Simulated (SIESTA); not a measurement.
Crystal: ZnSnO3.

```
CELL_PARAMETERS angstrom
2.67545 1.54467 4.74148
-2.67545 1.54467 4.74148
0.00000 -3.08934 4.74148
ATOMIC_POSITIONS crystal
Sn 0.50184 0.50184 0.50184
Sn 0.00184 0.00184 0.00184
Zn 0.78407 0.78407 0.78407
Zn 0.28407 0.28407 0.28407
O 0.39277 0.10711 0.71281
O 0.71281 0.39277 0.10711
O 0.10711 0.71281 0.39277
O 0.21281 0.60711 0.89277
O 0.60711 0.89277 0.21281
O 0.89277 0.21281 0.60711
```

The cell comes from a database or a generator and needn't be the stable form of this composition.

Base run:

| Property | Result |
| --- | --- |
| Program | SIESTA 5.4.2 |
| Functional | PBE |
| Potentials or basis | PseudoDojo 0.4 standard (PBE files) |
| Basis | DZP (energy shift 0.003 Ry; two zetas on semicore shells) |
| Grid cutoff | 800 Ry |
| Energy shift | 0.003 Ry |
| k mesh | 6 × 6 × 6 |
| Occupations | fermi-dirac, width 0.05 eV |
| Spin | no spin polarisation |

Its results: band gap on the k mesh 1.08 eV, direct; pressure 3.0 GPa; largest force 0.270 eV/Å.

Task: The run is repeated on the same cell with these changes: functional from PBE to PBEsol; potentials or basis from PseudoDojo 0.4 standard (PBE files) to PseudoDojo 0.4 standard (PBEsol files). What comes out?

Result: Band gap on the k mesh 1.01 eV, direct; pressure -3.4 GPa; largest force 0.279 eV/Å.

Caveats: short orbitals over semicore shells can move pressures by several GPa; the valence orbitals were made in a potential fitted to the semicore shell under them, which widens gaps by tenths of an eV or more; spin-orbit coupling is left out, which moves the levels of the heavy elements; the basis of atomic orbitals isn't converged, which shifts pressures, moduli and gaps.

Wall time of the runs with 10 atoms in the input: PBEsol band structure, 12 min; PBE band structure, 14 min. They ran on one thread of Intel Xeon at 2.5 GHz (Skylake/Cascade Lake). Launch command: `siesta ZnSnO3.fdf > ZnSnO3.out 2>&1`. Each time covers all that its run computed. The hosts were shared with other jobs.
